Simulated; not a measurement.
Bands of YS

```yaml
crystal:
  lattice:
    - [0.00000, 2.74365, 2.74365]
    - [2.74365, 0.00000, 2.74365]
    - [2.74365, 2.74365, 0.00000]
  atoms:
    - { symbol: Y, position: [0.50000, 0.50000, 0.50000] }
    - { symbol: S, position: [0.00000, 0.00000, 0.00000] }
```

Atoms are numbered in the order listed.

Conventional cell: a = 5.487 Å, b = 5.487 Å, c = 5.487 Å, α = 90.00°, β = 90.00°, γ = 90.00°. Y (atom 1) is surrounded by 6 S at 2.74 Å. S (atom 2) is surrounded by 6 Y at 2.74 Å.

The cell is COD entry 1539528, as deposited and not checked against the literature; nothing was relaxed.

Spin polarisation is left out, and whether a magnetic state lies lower isn't shown here.

All numbers below come from DFT, PBE, all-electron LAPW, scalar-relativistic.

Settings: a Γ-centred 8×8×8 k mesh, Fermi–Dirac smearing of 0.01 eV, basis error target 0.25 meV/atom, no spin polarisation.

Points in fractions of the reciprocal vectors of this cell: Γ (0, 0, 0), X (0.5, 0, 0.5), U (0.625, 0.25, 0.625), K (0.375, 0.375, 0.75), L (0.5, 0.5, 0.5), W (0.5, 0.25, 0.75). The path joins them by straight lines in the order Γ–X–U–K–Γ–L–W–X; legs that retrace an earlier one aren't tabulated. Energies are in eV from the Fermi level.

(1) Metal or insulator at this level of theory?

(2) Tabulate bands 17 to 23, counted from the lowest band of the run, along the path.

## Answers

(1) No gap opens: metallic or semimetallic.

(2) 
```tsv
k (1/Å)	point	band 17	band 18	band 19	band 20	band 21	band 22	band 23
0.00	Γ	-15.15	-3.45	-3.45	-3.45	-0.18	-0.18	-0.18
0.29		-14.93	-4.70	-3.71	-3.71	-0.63	0.61	0.61
0.57		-14.57	-5.90	-4.03	-4.03	-1.47	1.21	2.01
0.86		-14.48	-5.90	-4.15	-4.15	-2.11	1.67	2.96
1.15	X	-14.53	-5.56	-4.15	-4.15	-2.34	1.89	3.25
1.25		-14.51	-5.55	-4.32	-4.21	-2.17	2.01	3.36
1.35		-14.45	-5.53	-4.71	-4.35	-1.76	2.37	3.58
1.45		-14.37	-5.49	-5.17	-4.55	-1.22	2.92	3.31
1.55	U	-14.27	-5.62	-5.43	-4.76	-0.59	2.96	3.12
1.73		-14.22	-5.82	-5.35	-4.93	0.00	2.03	3.28
1.90		-14.20	-5.90	-5.25	-5.09	0.90	0.98	3.25
2.08		-14.22	-5.82	-5.35	-4.93	0.00	2.03	3.28
2.25	K	-14.27	-5.62	-5.43	-4.76	-0.59	2.96	3.12
2.55		-14.10	-6.44	-5.16	-5.11	1.72	1.75	1.97
2.86		-14.38	-6.03	-4.94	-4.51	0.63	0.85	1.65
3.16		-14.90	-4.60	-4.13	-3.80	-0.01	0.08	0.57
3.47	Γ	-15.15	-3.45	-3.45	-3.45	-0.18	-0.18	-0.18
3.71		-14.97	-4.25	-3.87	-3.87	-0.02	0.12	0.12
3.96		-14.54	-5.63	-4.58	-4.58	0.32	0.92	0.92
4.21		-14.07	-6.72	-5.10	-5.10	1.07	2.04	2.04
4.46	L	-13.85	-7.13	-5.29	-5.29	2.03	2.69	2.79
4.66		-13.91	-6.96	-5.28	-5.23	1.59	2.28	2.88
4.86		-14.06	-6.50	-5.26	-5.12	1.14	1.51	3.20
5.06		-14.20	-5.90	-5.25	-5.09	0.90	0.98	3.25
5.27	W	-14.25	-5.49	-5.24	-5.24	0.84	0.84	2.80
5.41		-14.29	-5.40	-5.32	-5.01	-0.26	1.96	2.68
5.55		-14.39	-5.50	-4.88	-4.69	-1.24	2.43	2.94
5.70		-14.49	-5.54	-4.39	-4.34	-2.01	2.10	3.49
5.84	X	-14.53	-5.56	-4.15	-4.15	-2.34	1.89	3.25
```

Timing: the run behind this (2 atoms in its input) took 4.5 s of wall time on one thread (processor not recorded). The program was a development build.
